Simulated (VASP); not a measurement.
# CuI (P6_3mc) in VASP: electric field gradients with PBE

Aim: the electric field gradients of CuI with PBE.

Everything below comes from runs of VASP 6.6.1. Logs are shortened: lines on timing, memory, paths and dates and some standing lists are left out, and cuts for length are marked.

## 1. Starting point

It takes space group P6_3mc (No. 186, hexagonal). The conventional cell has a = 4.310 Å, b = 4.310 Å, c = 7.090 Å, α = 90.00°, β = 90.00°, γ = 120.00°. Around Cu (site symmetry 3m) lie 4 I at 2.62 to 2.73 Å. I (site symmetry 3m) has 4 Cu at 2.62 to 2.73 Å as nearest neighbours.

Measurements of this composition are mostly on another form, of space group No. 216.

## 2. Electric field gradients, PBE

INCAR

```
SYSTEM = CuI
  ALGO = Fast
  EDIFF = 1E-8
  ENCUT = 520
  GGA = PE
  ISIF = 2
  ISMEAR = -1
  LASPH = .TRUE.
  LCHARG = .FALSE.
  LEFG = .TRUE.
  LREAL = .FALSE.
  LWAVE = .FALSE.
  NBANDS = 26
  NELM = 100
  PREC = Accurate
  SIGMA = 0.05
```

KPOINTS

```
k-points
0
G
  10 10 5
  0 0 0
```

POSCAR

```
CuI
1.0
    4.3100002207      0.0000000000      0.0000000000
   -2.1550001104      3.7325696814      0.0000000000
    0.0000000000      0.0000000000      7.0900000000
Cu I
2 2
Direct
    0.3333333333      0.6666666667      0.0000000000
    0.6666666667      0.3333333333      0.5000000000
    0.3333333333      0.6666666667      0.3850000000
    0.6666666667      0.3333333333      0.8850000000
```

Potentials or basis: VASP PAW PBE potentials, release 64 (Cu, I).

Command:

```console
$ cat potpaw_PBE.64/Cu/POTCAR potpaw_PBE.64/I/POTCAR > POTCAR
$ mpirun -np 1 vasp_std > vasp.out
```

OUTCAR:

```text
SYSTEM = CuI
   EDIFF = 1E-8
   ENCUT = 520
   GGA = PE
   ISIF = 2
   ISMEAR = -1
   LASPH = .TRUE.
   LREAL = .FALSE.
   NELM = 100
   PREC = Accurate

 ion  position               nearest neighbor table
   1  0.333  0.667  0.000-   4 2.62   4 2.62   4 2.62   3 2.73
   2  0.667  0.333  0.500-   3 2.62   3 2.62   3 2.62   4 2.73
   3  0.333  0.667  0.385-   2 2.62   2 2.62   2 2.62   1 2.73
   4  0.667  0.333  0.885-   1 2.62   1 2.62   1 2.62   2 2.73

  LATTYP: Found a hexagonal cell.
 ALAT       =     4.3100002207
 C/A-ratio  =     1.6450115167

  Lattice vectors:

 A1 = (   4.3100002207,   0.0000000000,   0.0000000000)
 A2 = (  -2.1550001104,   3.7325696814,   0.0000000000)
 A3 = (   0.0000000000,   0.0000000000,   7.0900000000)

Analysis of symmetry for initial positions (statically):
=====================================================================
 Subroutine PRICEL returns:
 Original cell was already a primitive cell.

 Routine SETGRP: Setting up the symmetry group for a
 hexagonal supercell.

 Subroutine GETGRP returns: Found 12 space group operations
 (whereof  6 operations were pure point group operations)
 out of a pool of 24 trial point group operations.

The static configuration has the point symmetry C_3v.
 The point group associated with its full space group is C_6v.

Analysis of symmetry for dynamics (positions and initial velocities):
=====================================================================
 Subroutine PRICEL returns:
 Original cell was already a primitive cell.

 Routine SETGRP: Setting up the symmetry group for a
 hexagonal supercell.

 Subroutine GETGRP returns: Found 12 space group operations
 (whereof  6 operations were pure point group operations)
 out of a pool of 24 trial point group operations.

The dynamic configuration has the point symmetry C_3v.
 The point group associated with its full space group is C_6v.

 Subroutine INISYM returns: Found 12 space group operations
 (whereof  6 operations are pure point group operations),
 and found     1 'primitive' translations

----------------------------------------------------------------------------------------

                                     Primitive cell

  volume of cell :     114.0595

  direct lattice vectors                    reciprocal lattice vectors
     4.310000221  0.000000000  0.000000000     0.232018550  0.133955972  0.000000000
    -2.155000110  3.732569681  0.000000000     0.000000000  0.267911944  0.000000000
     0.000000000  0.000000000  7.090000000     0.000000000  0.000000000  0.141043724

  length of vectors
     4.310000221  4.310000221  7.090000000     0.267911944  0.267911944  0.141043724

  position of ions in fractional coordinates (direct lattice)
     0.333333333  0.666666667  0.000000000
     0.666666667  0.333333333  0.500000000
     0.333333333  0.666666667  0.385000000
     0.666666667  0.333333333  0.885000000

  ion indices of the primitive-cell ions
   primitive index   ion index
                 1           1
                 2           2
                 3           3
                 4           4

----------------------------------------------------------------------------------------

 KPOINTS: k-points

Automatic generation of k-mesh.
 Grid dimensions read from file:
 generate k-points for:   10   10    5

 Generating k-lattice:

  Cartesian coordinates                     Fractional coordinates (reciprocal lattice)
     0.023201855  0.013395597  0.000000000     0.100000000  0.000000000  0.000000000
     0.000000000  0.026791194  0.000000000     0.000000000  0.100000000  0.000000000
     0.000000000  0.000000000  0.028208745     0.000000000  0.000000000  0.200000000

  Length of vectors
     0.026791194  0.026791194  0.028208745

  Shift w.r.t. Gamma in fractional coordinates (k-lattice)
     0.000000000  0.000000000  0.000000000

 Subroutine IBZKPT returns following result:
 ===========================================

 Found     42 irreducible k-points:

 Following reciprocal coordinates:
            Coordinates               Weight
  0.000000  0.000000  0.000000      1.000000
  0.100000  0.000000  0.000000      6.000000
  0.200000  0.000000  0.000000      6.000000
  0.300000  0.000000  0.000000      6.000000
  0.400000  0.000000  0.000000      6.000000
  0.500000  0.000000  0.000000      3.000000
[... 16 lines left out ...]
  0.300000  0.100000  0.200000     24.000000
  0.400000  0.100000  0.200000     24.000000
 [... further k-points ...]
   k-points           NKPTS =     42   k-points in BZ     NKDIM =     42   number of bands    NBANDS=     26
   number of dos      NEDOS =    301   number of ions     NIONS =      4
   total plane-waves  NPLWV =  55296
   dimension x,y,z NGX =    32 NGY =   32 NGZ =   54
   dimension x,y,z NGXF=    64 NGYF=   64 NGZF=  108
   ions per type =               2   2
   NGX,Y,Z   is equivalent  to a cutoff of  12.34, 12.34, 12.66 a.u.
   NGXF,Y,Z  is equivalent  to a cutoff of  24.69, 24.69, 25.32 a.u.
 SYSTEM =  CuI
   PREC   = accura    normal or accurate (medium, high low for compatibility)
   ISTART =      0    job   : 0-new  1-cont  2-samecut
   ICHARG =      2    charge: 1-file 2-atom 10-const
   ISPIN  =      1    spin polarized calculation?
   LNONCOLLINEAR =      F non collinear calculations
   LSORBIT =      F    spin-orbit coupling
   LASPH  =      T    aspherical Exc in radial PAW
   ENCUT  =  520.0 eV  38.22 Ry    6.18 a.u.   8.01  8.01 13.18*2*pi/ulx,y,z
   NELM   =    100;   NELMIN=  2; NELMDL= -5     # of ELM steps
   EDIFF  = 0.1E-07   stopping-criterion for ELM
   LREAL  =      F    real-space projection
   EDIFFG = 0.1E-06   stopping-criterion for IOM
   NSW    =      0    number of steps for IOM
   IBRION =     -1    ionic relax: 0-MD 1-quasi-New 2-CG
   NFREE  =      0    steps in history (QN), initial steepest desc. (CG)
   ISIF   =      2    stress and relaxation
   ISYM   =      2    0-nonsym 1-usesym 2-fastsym
   POTIM  = 0.5000    time-step for ionic-motion
   TEBEG  =    0.0;   TEEND  =   0.0 temperature during run
   PSTRESS=    0.0 pullay stress
   NELECT =      36.0000    total number of electrons
   NUPDOWN=      -1.0000    fix difference up-down
   EMIN   =  10.00;   EMAX   =-10.00  energy-range for DOS
   EFERMI =   0.00;   METHOD = LEGACY
   ISMEAR =    -1;   SIGMA  =   0.05  broadening in eV -4-tet -1-fermi 0-gaus
   EFERMI_NEDOS =   21; number of points for ismear=-14 and -15
   IALGO  =     68    algorithm
   IMIX   =      4    mixing-type and parameters
     AMIX     =   0.40;   BMIX     =  1.00
     AMIX_MAG =   1.60;   BMIX_MAG =  1.00
  volume/ion in A,a.u.               =      28.51       192.43
  Fermi-wavevector in a.u.,A,eV,Ry     =   1.114633  2.106351 16.903966  1.242406
  Thomas-Fermi vector in A             =   2.251230
   LORBIT       =      0    0 simple, 1 ext, 2 COOP (PROOUT), +10 PAW based schemes
   GGA     = PE    functional components
   LHFCALC =     F    Hartree Fock is set to
   AEXX    =    0.0000 exact exchange contribution
   IVDW    =     0    specifies the selected vdW correction
   LEPSILON=     F    determine dielectric tensor
   LRPA    =     F    only Hartree local field effects (RPA)
 non-spin polarized calculation
 RMM-DIIS sequential band-by-band and
  energy-cutoff  :      520.00
  volume of cell :      114.06
 maximum number of plane-waves:      3086
   NGX = 17   NGY = 17   NGZ = 27

 number of electron      36.0000007 magnetization

 Free energy of the ion-electron system (eV)
  ---------------------------------------------------
  ext. energy  EPLUGINS =         0.00000000
  ---------------------------------------------------
  free energy    TOTEN  =       -11.09907295 eV

  energy without entropy =      -11.09907279  energy(sigma->0) =      -11.09907287

 E-fermi :   4.8083     XC(G=0):  -8.8228

 val. band max:        4.2040433740   @ k =   0.0000   0.0000   0.0000
 cond. band min:       5.3269848673   @ k =   0.0000   0.0000   0.0000
 fundamental gap:      1.1229414932
 Fermi energy:         4.8082941286

 k-point     1 :       0.0000    0.0000    0.0000
  band No.  band energies     occupation
      1      -9.7123      2.00000
      2      -9.2100      2.00000
      3      -1.1572      2.00000
      4       0.5583      2.00000
      5       0.5583      2.00000
      6       0.6066      2.00000
[... 18 lines left out ...]
     25      10.1116      0.00000
     26      11.9639      0.00000

 k-point     2 :       0.1000    0.0000    0.0000
  band No.  band energies     occupation
      1      -9.6719      2.00000
      2      -9.1869      2.00000
      3      -1.0962      2.00000
      4       0.3946      2.00000
      5       0.4622      2.00000
      6       0.5417      2.00000
[... 18 lines left out ...]
     25      10.3814      0.00000
     26      11.4156      0.00000

 k-point     3 :       0.2000    0.0000    0.0000
  band No.  band energies     occupation
      1      -9.5603      2.00000
      2      -9.1275      2.00000
      3      -0.9352      2.00000
      4      -0.0151      2.00000
      5       0.0971      2.00000
      6       0.5141      2.00000
[... 18 lines left out ...]
     25      10.6026      0.00000
     26      11.1452      0.00000

 k-point     4 :       0.3000    0.0000    0.0000
  band No.  band energies     occupation
      1      -9.4060      2.00000
      2      -9.0602      2.00000
      3      -0.8420      2.00000
      4      -0.4074      2.00000
      5      -0.2669      2.00000
      6       0.4889      2.00000
[... 18 lines left out ...]
     25      11.1244      0.00000
     26      11.4115      0.00000
[... 496 lines left out ...]
      1      -9.4281      2.00000
      2      -9.1210      2.00000
      3      -0.8315      2.00000
      4      -0.3513      2.00000
      5       0.0016      2.00000
      6       0.4573      2.00000
[... 18 lines left out ...]
     25      10.9905      0.00000
     26      11.3169      0.00000

 k-point    23 :       0.3000    0.1000    0.2000
  band No.  band energies     occupation
      1      -9.2821      2.00000
      2      -9.0568      2.00000
      3      -0.9913      2.00000
      4      -0.7129      2.00000
      5       0.0135      2.00000
      6       0.3948      2.00000
[... 18 lines left out ...]
     25      11.2137      0.00000
     26      11.6979      0.00000

 k-point    24 :       0.4000    0.1000    0.2000
  band No.  band energies     occupation
      1      -9.1732      2.00000
      2      -9.0301      2.00000
      3      -1.1803      2.00000
      4      -0.9171      2.00000
      5       0.1444      2.00000
      6       0.3900      2.00000
[... 18 lines left out ...]
     25      11.8607      0.00000
     26      12.6245      0.00000

 [... further k-points ...]

------------------------ aborting loop because EDIFF is reached ----------------------------------------

  FORCE on cell =-STRESS in cart. coord.  units (eV):
  Direction    XX          YY          ZZ          XY          YZ          ZX
  --------------------------------------------------------------------------------------
  -------------------------------------------------------------------------------------
  Total       -0.0582273     -0.0582273     -0.6816336      0.0000000      0.0000000      0.0000000
  in kB       -0.8179105     -0.8179105     -9.5748096      0.0000000      0.0000000      0.0000000
  external PRESSURE =      -3.7368769 kB  Pullay stress =       0.0000000 kB

 VOLUME and BASIS-vectors are now :
 -----------------------------------------------------------------------------
  energy-cutoff  :      520.00
  volume of cell :      114.06
      direct lattice vectors                 reciprocal lattice vectors
     4.310000221  0.000000000  0.000000000     0.232018550  0.133955972  0.000000000
    -2.155000110  3.732569681  0.000000000     0.000000000  0.267911944  0.000000000
     0.000000000  0.000000000  7.090000000     0.000000000  0.000000000  0.141043724

 POSITION                                       TOTAL-FORCE (eV/Angst)
 -----------------------------------------------------------------------------------
     -0.00000      2.48838      0.00000        -0.000000      0.000000      0.146914
      2.15500      1.24419      3.54500         0.000000     -0.000000      0.146914
     -0.00000      2.48838      2.72965         0.000000     -0.000000     -0.146914
      2.15500      1.24419      6.27465        -0.000000      0.000000     -0.146914
 -----------------------------------------------------------------------------------
    total drift:                               -0.000000     -0.000000      0.000928

  FREE ENERGIE OF THE ION-ELECTRON SYSTEM (eV)
  ---------------------------------------------------
  free  energy   TOTEN  =       -11.0990729539 eV

  energy  without entropy=      -11.0990727926  energy(sigma->0) =      -11.09907287

 Electric field gradients (V/A^2)
---------------------------------------------------------------------
 ion       V_xx      V_yy      V_zz      V_xy      V_xz      V_yz
---------------------------------------------------------------------
   1      -4.959    -4.953     9.912     0.004     0.000    -0.000
   2      -4.959    -4.953     9.912     0.004    -0.000     0.000
   3      13.616    13.616   -27.232    -0.000     0.000    -0.000
   4      13.616    13.616   -27.232    -0.000    -0.000     0.000
---------------------------------------------------------------------

 Electric field gradients after diagonalization (V/A^2)
 (convention: |V_zz| > |V_xx| > |V_yy|)
----------------------------------------------------------------------
 ion       V_xx      V_yy      V_zz     asymmetry (V_yy - V_xx)/ V_zz
----------------------------------------------------------------------
   1      -4.961    -4.951     9.912       0.001
   2      -4.961    -4.951     9.912       0.001
   3      13.616    13.616   -27.232       0.000
   4      13.616    13.616   -27.232       0.000
----------------------------------------------------------------------

           NMR quadrupolar parameters

 Cq : quadrupolar parameter    Cq=e*Q*V_zz/h
 eta: asymmetry parameters     (V_yy - V_xx)/ V_zz
 Q  : nuclear electric quadrupole moment in mb (millibarn)
----------------------------------------------------------------------
 ion       Cq(MHz)       eta       Q (mb)
----------------------------------------------------------------------
   1       0.024       0.001       1.000
   2       0.024       0.001       1.000
   3      -0.066       0.000       1.000
   4      -0.066       0.000       1.000
----------------------------------------------------------------------
```

Run time: 2.5 min. Hardware: 1 thread of Intel Xeon Platinum 8259CL at 2.50GHz (Skylake/Cascade Lake), shared host; peak memory 0.29 GiB.

Results:

```
Free energy            : -11.0991 eV
Pressure               : -0.4 GPa
Largest force          : 0.147 eV/Å
Band gap on the k mesh : 1.12 eV, direct
```

Forces in eV/Å, atoms in the order of the input:
```
Cu   0.000  0.000  0.147
Cu   0.000  0.000  0.147
I    0.000  0.000 -0.147
I    0.000  0.000 -0.147
```

Stress tensor (GPa, compression positive):
```
-0.08  0.00  0.00
 0.00 -0.08  0.00
 0.00  0.00 -0.96
```

Electric field gradients, principal values (V/Å²):
| atom | Vxx | Vyy | Vzz |
| --- | --- | --- | --- |
| 1 Cu | -4.951 | -4.961 | 9.912 |
| 2 Cu | -4.951 | -4.961 | 9.912 |
| 3 I | 13.616 | 13.616 | -27.232 |
| 4 I | 13.616 | 13.616 | -27.232 |

Caveat: spin-orbit coupling is left out, which moves the levels of the heavy elements; an odd mesh through Γ misses points on the zone boundary, where band edges often lie. PBE gaps usually lie below the measured ones, often by a third to a half.
